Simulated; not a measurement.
The following input was run with an electronic-structure code.

```yaml
crystal:
  lattice:
    - [3.8663427752, 0.0, 0.0]
    - [0.0, 3.8663427752, 0.0]
    - [0.0, 0.0, 3.8663427752]
  atoms:
    - { symbol: Nb, position: [0.0, 0.0, 0.0] }
    - { symbol: Rh, position: [0.0, 0.5, 0.5] }
    - { symbol: Rh, position: [0.5, 0.0, 0.5] }
    - { symbol: Rh, position: [0.5, 0.5, 0.0] }
basis:
  ecutwfc: 500
kpoints:
  mp_grid: { grid: [12, 12, 12] }
  band_path:
    path:
      - [[0.0, 0.0, 0.0], [0.0, 0.5, 0.0], [0.5, 0.5, 0.0], [0.0, 0.0, 0.0], [0.5, 0.5, 0.5], [0.0, 0.5, 0.0]]
      - [[0.5, 0.5, 0.5], [0.5, 0.5, 0.0]]
    npoints: 14
hamiltonian:
  xc: r2scan
scf:
  occupations: { method: gaussian, width: 0.1 }
  n_extra_bands: 10
output:
  forces: true
  stress: true
  eigenvalues: true
  populations: true
  dos: { projected: true, de: 0.02, nscf_kmesh: { grid: [18, 18, 18] } }
  bader: true
  write_density: true
  write_potential: true
  elf: true
  volumetric_format: npy
```

Launched with
```bash
dft run input.yaml --threads 1 --pin off --max-ram 2560MiB --backend cpu --events-out ev --progress --plain --runs-dir out
```

All numbers below come from DFT r2SCAN, scalar-relativistic, plane waves, PAW.

From the run's log, abridged:

```
scf.n_extra_bands = 10 over 32 filled bands (N_el = 64.0): the run solves 42 bands
Pseudopotentials: kind: paw
Pseudopotential: Nb, paw, valence charge 13, recommended cutoff 500 eV (meta_gga)
Pseudopotential: Rh, paw, valence charge 17, recommended cutoff 500 eV (meta_gga)
Functional definition: r2SCAN
Crystal: 4 atoms, lattice volume = 57.796 Å³
Basis set: ecut = 500 eV, 1419 PW (Γ), exchange–correlation on 120×120×120 points (64 copies of the dense FFT grid, shifted against one another)
Bands: 42, of which v1, the nominal top of the filled ones, is band 32 counted from 1 (31 counted from 0)
Symmetry: 48 space group operations
Space group: Pm-3m (ITA 221), of the structure as read, at distance tolerance 3.9e-5 Å
k-points: 84 of 1728
Initial density: superposition of atomic densities (neutral atoms: chi_scale 0, normalization atom), corrected by the library's trained network
Initial wavefunctions: pseudopotential atomic-orbital guess
Functional: x = r2scan, c = r2scan; τ floored in thin density (d = 2e-4 eV/Å³)
SCF iter   1: F=—  HF=-23811.780360 eV  |F-HF|=—  |Δ(HF+E_count)|=         —  Δρ=1.86e-2  dr2=3.85e-1  dr2_τ=6.87e-2  ethr=1.77e-3  ⟨swp⟩=5.8  Hψ=12936  notcnv=0  defer=24
SCF iter   2: F=—  HF=-23811.748832 eV  |F-HF|=—  |Δ(HF+E_count)|=   3.15e-2  Δρ=8.09e-3  dr2=1.68e-2  dr2_τ=2.01e-2  ethr=6.01e-4  ⟨swp⟩=2.0  Hψ=4752  notcnv=0  defer=232
SCF iter   3: F=—  HF=-23811.753162 eV  |F-HF|=—  |Δ(HF+E_count)|=   4.33e-3  Δρ=3.95e-3  dr2=4.51e-3  dr2_τ=2.27e-4  ethr=2.62e-5  ⟨swp⟩=2.5  Hψ=5264  notcnv=0  defer=232
SCF iter   4: F=—  HF=-23811.753571 eV  |F-HF|=—  |Δ(HF+E_count)|=   4.08e-4  Δρ=1.18e-3  dr2=3.63e-4  dr2_τ=4.25e-5  ethr=7.05e-6  ⟨swp⟩=2.2  Hψ=5931  notcnv=0  defer=232
SCF iter   5: F=—  HF=-23811.753711 eV  |F-HF|=—  |Δ(HF+E_count)|=   1.41e-4  Δρ=2.61e-4  dr2=4.61e-5  dr2_τ=1.44e-6  ethr=5.67e-7  ⟨swp⟩=2.7  Hψ=6096  notcnv=0  defer=232
SCF iter   6: F=—  HF=-23811.753726 eV  |F-HF|=—  |Δ(HF+E_count)|=   1.45e-5  Δρ=5.73e-5  dr2=1.86e-6  dr2_τ=1.45e-7  ethr=7.20e-8  ⟨swp⟩=2.0  Hψ=4411  notcnv=0  defer=232
SCF iter   7: F=—  HF=-23811.753727 eV  |F-HF|=—  |Δ(HF+E_count)|=   1.24e-6  Δρ=1.61e-5  dr2=1.58e-7  dr2_τ=2.26e-8  ethr=2.91e-9  ⟨swp⟩=2.0  Hψ=4745  notcnv=0  defer=232
SCF iter   8: F=-23811.753727 eV  HF=-23811.753727 eV  |F-HF|=5.50e-9  |Δ(HF+E_count)|=   1.14e-7  Δρ=4.51e-6  dr2=2.32e-8  dr2_τ=5.76e-10  ethr=1.56e-10  ⟨swp⟩=13.5  Hψ=22855  notcnv=0
SCF 1 converged in 8 iterations: F = -23811.753727 eV  dr2 = 2.32e-8
SCF converged after 8 iterations
Free energy (F): -23811.753727 eV
Harris-Foulkes:  -23811.753727 eV  (|F-HF|=5.50e-9)
Internal energy: -23811.743055 eV  (E = F + TS)
E sigma→0 (E₀):  -23811.748391 eV
Entropy (-TS):   -0.010672 eV (-2.668 meV/atom)
Fermi energy:    21.602466 eV
--- Per-component energies (eV) ---
  E_band       = -377.631601
  E_kinetic    = 2115.138593
  E_local      = -5540.225965  (includes V_loc(G=0)·N_el)
  E_nonlocal   = 1181.552335
  E_hartree    = 1950.383568
  E_xc         = -822.278204
  E_vxc        = -1182.813823  (∫ρ·V_xc dr)
  E_paw        = -13901.885143  (= ΣΔE_a)
  E_vpaw       = -931.192362  (= ΣTr[D̂ρ^β])
  E_aug_tail   = 0.002021  (compensation charges beyond the density's cutoff)
  E_vtau       = 79.141374  (kinetic-family band-sum trace: ∫τ·v_τ [+ j·A + Jᵃ·Aᵃ] dr)
  E_ewald      = -8793.127951
  E_core_change = -1.302309  (= ΣΔE_core)
  E_smearing   = -0.010672  (= −TS)
--- Forces (eV/Å), atoms counted from 1 ---
  atom   1  Nb     0.00000000     0.00000000     0.00000000
  atom   2  Rh     0.00000000     0.00000000     0.00000000
  atom   3  Rh     0.00000000     0.00000000     0.00000000
  atom   4  Rh     0.00000000     0.00000000     0.00000000
--- Stress (GPa, compression-positive) ---
       -0.000757       0.000000       0.000000
        0.000000      -0.000757       0.000000
        0.000000       0.000000      -0.000757
  P = ⅓ Tr σ = -0.0008 GPa (-0.008 kbar)
--- Band table (eV; the first three rows and the last of 84) ---
  k-point 0: bands = ["-59.2956", "-59.1946", "-59.1946", "-35.7255", "-26.5624", "-26.5624", "-26.5624", "-26.3163", "-26.3163", "-26.3163", "-26.0962", "-26.0962", "-26.0962", "-11.0224", "-11.0224", "-11.0224", "13.7398", "15.2440", "15.2440", "15.6114", "15.8276", "15.8276", "15.8276", "18.9116", "18.9116", "18.9116", "20.9425", "20.9425", "22.0379", "22.6122", "22.6122", "22.6122", "24.4077", "24.4077", "25.2600", "25.2600", "25.2600", "25.4825", "25.4825", "25.4825", "34.1041", "34.1041"]
  k-point 1: bands = ["-59.2941", "-59.1961", "-59.1946", "-35.7257", "-26.5580", "-26.5580", "-26.5551", "-26.3177", "-26.3177", "-26.3168", "-26.1037", "-26.0993", "-26.0993", "-11.0281", "-11.0236", "-11.0236", "13.8400", "15.3091", "15.3181", "15.6710", "15.8692", "15.8949", "15.8949", "18.8450", "18.9571", "18.9571", "20.8714", "20.9560", "21.9635", "22.3092", "22.3092", "22.6124", "24.1537", "24.3322", "24.6221", "24.6221", "25.0822", "25.4733", "26.3273", "26.3273", "33.8014", "34.2281"]
  k-point 2: bands = ["-59.2896", "-59.2005", "-59.1945", "-35.7262", "-26.5450", "-26.5450", "-26.5335", "-26.3219", "-26.3219", "-26.3182", "-26.1256", "-26.1081", "-26.1081", "-11.0437", "-11.0268", "-11.0268", "14.1330", "15.4928", "15.5334", "15.8435", "15.9925", "16.0953", "16.0953", "18.6540", "19.0888", "19.0888", "20.6684", "20.9902", "21.5930", "21.5930", "21.7425", "22.6131", "23.4121", "23.9872", "23.9872", "24.1333", "24.6876", "25.4492", "27.4349", "27.4349", "33.2893", "34.4336"]
  k-point 83: bands = ["-59.2277", "-59.2277", "-59.2277", "-35.7204", "-26.6463", "-26.5635", "-26.5635", "-26.5635", "-26.1621", "-26.1621", "-26.1621", "-26.0777", "-26.0777", "-11.0532", "-11.0532", "-11.0532", "15.5973", "15.5973", "15.5973", "15.7928", "18.4333", "18.4333", "18.4333", "18.8962", "18.8962", "18.8962", "19.2206", "19.2206", "22.1531", "22.1531", "22.1531", "22.4574", "22.7626", "22.7626", "22.7626", "24.1211", "24.1211", "24.1211", "24.7329", "24.7329", "31.7432", "31.7432"]
--- Löwdin populations: 4 sites ---
  site symbol q [e]
     0     Nb     12.8719
     1     Rh     16.9154
     2     Rh     16.9154
     3     Rh     16.9154
  spilling = 0.005970 (of n_electrons = 64.000000)
--- Bader charges: 4 sites ---
  site symbol charge [e]  shift [e]
     0     Nb      1.5004     0.0007
     1     Rh     -0.5001     0.0002
     2     Rh     -0.5001     0.0002
     3     Rh     -0.5001     0.0002
  estimated error of the sums over rays = 3.8e-4 e
```

The calculation finished and met its thresholds.

Time: 78 s on 1 thread of Arm Neoverse V2 (shared host), peak memory 0.69 GiB.